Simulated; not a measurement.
Runs of the program on P2W. Symmetry: Cmc2_1, No. 36, orthorhombic system. Conventional cell: a = 3.165 Å, b = 11.160 Å, c = 4.973 Å, α = 90.00°, β = 90.00°, γ = 90.00°. Around W (site symmetry m) lie 7 P at 2.48 to 2.49 Å. P (site symmetry m) has 1 P at 2.15 Å as nearest neighbours. P (site symmetry m) is surrounded by 1 P at 2.15 Å.

| task | level | spin | cell | k mesh | cutoff (eV) | points for each segment of the path | gap on the mesh (eV) | pressure (GPa) | relaxed volume (Å³/atom) | largest force (eV/Å) |
| --- | --- | --- | --- | --- | --- | --- | --- | --- | --- | --- |
| band structure | PBEsol | SOC, no magnetisation | as given | 9 × 9 × 6 | 420 | 14 | none | (b) | - | 0.20 |
| density of states | PBEsol | off | as given | 8 × 8 × 6 | 420 | - | none | -2.1 | - | (a) |
| band structure | LDA | off | as given | 9 × 9 × 6 | 420 | 14 | none | -5.3 | - | 0.24 |
| relaxation of cell and atoms | LDA | off | relaxed | 9 × 9 × 6 | 420 | - | none | 0.0 | (c) | 0.01 |
| relaxation of cell and atoms | r2SCAN | off | relaxed | 9 × 9 × 6 | 500 | - | none | 0.0 | 14.78 | - |

Alike in all rows: potentials or basis built-in PAW; smearing fermi-dirac 0.05 eV.

Problem. Estimate the missing entries.

Solution. (a) 0.19; (b) -2.2; (c) 14.27.

Caveats: the PAW data sets come from PBE, with cores solved anew for the run's functional, which leaves a small shift of forces and pressure; the plane-wave basis is chosen anew once the cell has moved, so the energies of steps on either side of that aren't comparable (some runs); the density of states is complete only up to the lowest level of the last band computed (some runs); spin-orbit coupling is left out, which moves the levels of the heavy elements (some runs).

A k mesh can miss the band edges, and rows without SOC leave out spin-orbit coupling on W.

A gap of «none» marks a metal or a gap under the smearing width.

Cost: 5 timed runs behind this (inputs of 6 atoms) needed 34 s to 3 min of wall time each (median 72 s), on 2 threads of Arm Neoverse V2. For example: LDA band structure, 42 s; LDA cell relaxation, 72 s; r2SCAN cell relaxation, 2.6 min; PBEsol band structure with spin-orbit coupling, 3 min. Launch command: `dft run input.yaml --threads 2 --pin off --max-ram 5632MiB --backend cpu --events-out ev --progress --plain --runs-dir out`. This isn't a like-for-like benchmark. The hosts were shared with other jobs. The program was a development build.
